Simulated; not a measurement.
**CsGeBr3: the band gap up the ladder of functionals**

The task here is to estimate one member of a computed series from the others.

Program: an electronic-structure code. PAW datasets, plane waves. Calculated at 0 K for a non-magnetic cell.

## The structure to begin with

The cell was relaxed beforehand with r2SCAN.

It is cubic, Pm-3m (No. 221); a = 5.557 Å in the conventional setting, 34.32 Å³ an atom. Near Cs stand 12 Br at 3.93 Å; near Ge stand 6 Br at 2.78 Å; near Br stand 2 Ge at 2.78 Å and 4 Cs at 3.93 Å.

The structure in full:

```xyz
5
Lattice="5.5569 0.0000 0.0000 0.0000 5.5569 0.0000 0.0000 0.0000 5.5569" Properties=species:S:1:pos:R:3 pbc="T T T"
Cs    0.0000    0.0000    0.0000
Ge    2.7785    2.7785    2.7785
Br    2.7785    2.7785    0.0000
Br    2.7785    0.0000    2.7785
Br    0.0000    2.7785    2.7785
```

Set-up of the first run:

Contents of input.yaml:

```yaml
crystal:
  lattice:
    - [5.5569270688, 0.0, 0.0]
    - [0.0, 5.5569270688, 0.0]
    - [0.0, 0.0, 5.5569270688]
  atoms:
    - { symbol: Cs, position: [0.0, 0.0, 0.0] }
    - { symbol: Ge, position: [0.5, 0.5, 0.5] }
    - { symbol: Br, position: [0.5, 0.5, 0.0] }
    - { symbol: Br, position: [0.5, 0.0, 0.5] }
    - { symbol: Br, position: [0.0, 0.5, 0.5] }
kpoints:
  mp_grid: { grid: [6, 6, 6] }
  band_path:
    path:
      - [[0.0, 0.0, 0.0], [3.944410914787e-51, 0.5, 1.732909142527e-35], [0.5, 0.5, 4.043454665896e-35], [0.0, 0.0, 0.0], [0.5, 0.5, 0.5], [3.944410914787e-51, 0.5, 1.732909142527e-35]]
      - [[0.5, 0.5, 0.5], [0.5, 0.5, 4.043454665896e-35]]
    npoints: 10
hamiltonian:
  xc: pbe
scf:
  occupations: { method: fermi_dirac, width: 0.02 }
  n_extra_bands: 5
output:
  forces: true
  stress: true
  eigenvalues: true
  write_density: true
  write_potential: true
  elf: true
  volumetric_format: npy
```

Launch:

```sh
dft run input.yaml --threads 4 --pin off --max-ram 5529MiB --backend cpu --events-out ev --progress --plain --runs-dir out
```

Among the steps run: Band structure with PBE; r2SCAN; HSE06; PBE+SOC; PBE0 at the same geometry; LDA; DDH-PBE0; r2SCAN0 at the same geometry.

One table of the session follows, with a row left open; its other results are not shown here.

```
   level  gap (eV)
     PBE         ?
  r2SCAN      0.75
   HSE06      1.10
 PBE+SOC      0.47
    PBE0      1.71
     LDA      0.59
DDH-PBE0      1.19
 r2SCAN0      1.80
```

Q: Estimate the row for PBE from the others.

**Answer.** gap (eV): 0.63. In the column «gap (eV)» it lies between LDA (0.59) and r2SCAN (0.75).

Meshes: PBE 6×6×6, r2SCAN 6×6×6, HSE06 4×4×4, PBE+SOC 6×6×6, PBE0 4×4×4, LDA 6×6×6, DDH-PBE0 4×4×4, r2SCAN0 4×4×4

In words: PBE+SOC gives the least gap, 0.47 eV, and r2SCAN0 the largest, 1.80 eV. PBE reaches 57 % of the HSE06 value, and r2SCAN 68 %. PBE0 lies 0.62 eV above HSE06, which differs from it by screening the long-range exchange.

To keep in mind: Warnings in the runs' records: stress scf threshold loose, stress exchange threshold loose.

Time and hardware: 8 timed runs behind this (inputs of 5 atoms) took 2.4 to 94 s of wall time each (median 40 s), on 4 threads of Arm Neoverse V1. Among them: LDA single point, 2.4 s; PBE band structure, 4.1 s; r2SCAN single point, 5.6 s; HSE06 single point, 63 s; PBE0 single point, 64 s; r2SCAN0 single point, 94 s. The times give a sense of scale, and aren't a controlled comparison. The hosts were shared, so the times are rough. The program was a development build.
